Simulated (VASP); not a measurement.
SiO2:

```
Si O
1.0
     4.91656    0.00000    0.00000
    -2.45828    4.25786    0.00000
     0.00000    0.00000    5.43163
Si O
3 6
Direct
  0.46880 0.00000 0.66667
  0.53120 0.53120 0.00000
  0.00000 0.46880 0.33333
  0.73144 0.14454 0.45218
  0.85546 0.58690 0.11885
  0.41310 0.26856 0.78551
  0.26856 0.41310 0.21449
  0.58690 0.85546 0.88115
  0.14454 0.73144 0.54782
```

The cell comes from a database or a generator and needn't be the stable form of this composition.

Program: VASP 6.6.1. Alike in all runs: no spin polarisation; cell as given; cutoff (eV) 520.

Order these runs on this cell by their band gap on the k mesh, lowest first.
A. level r2SCAN; potentials or basis VASP PAW PBE potentials, release 64 (Si, O); k mesh 6 × 6 × 6; smearing gaussian 0.02 eV; ladder gaps
B. level TB-mBJ; potentials or basis VASP PAW PBE potentials, release 64 (Si, O); k mesh 6 × 6 × 6; smearing gaussian 0.02 eV; ladder gaps
C. level PBE; potentials or basis VASP PAW PBE potentials, release 64 (Si, O); k mesh 6 × 6 × 5; smearing fermi-dirac 0.05 eV
D. level LDA; potentials or basis VASP PAW LDA potentials, release 64 (Si, O); k mesh 6 × 6 × 6; smearing gaussian 0.02 eV; ladder free

D (5.71 eV), C (5.95 eV), A (6.60 eV), B (8.56 eV).

Caveats: an odd mesh through Γ misses points on the zone boundary, where band edges often lie (some runs).

Not every run made on this cell is shown here.

Cost: 4 timed runs behind this (inputs of 9 atoms) took 3.1 to 7 min of wall time each, on 1 to 4 MPI ranks of various Intel Xeon processors. Among them: PBE single point, 3.1 min on one MPI rank; TB-mBJ band structure, 3.4 min on 2 MPI ranks; r2SCAN band structure, 7 min on 2 MPI ranks. Launch command of the longest: `mpirun -np 2 vasp_std > vasp.out`. This isn't a like-for-like benchmark. The hosts were shared with other jobs.
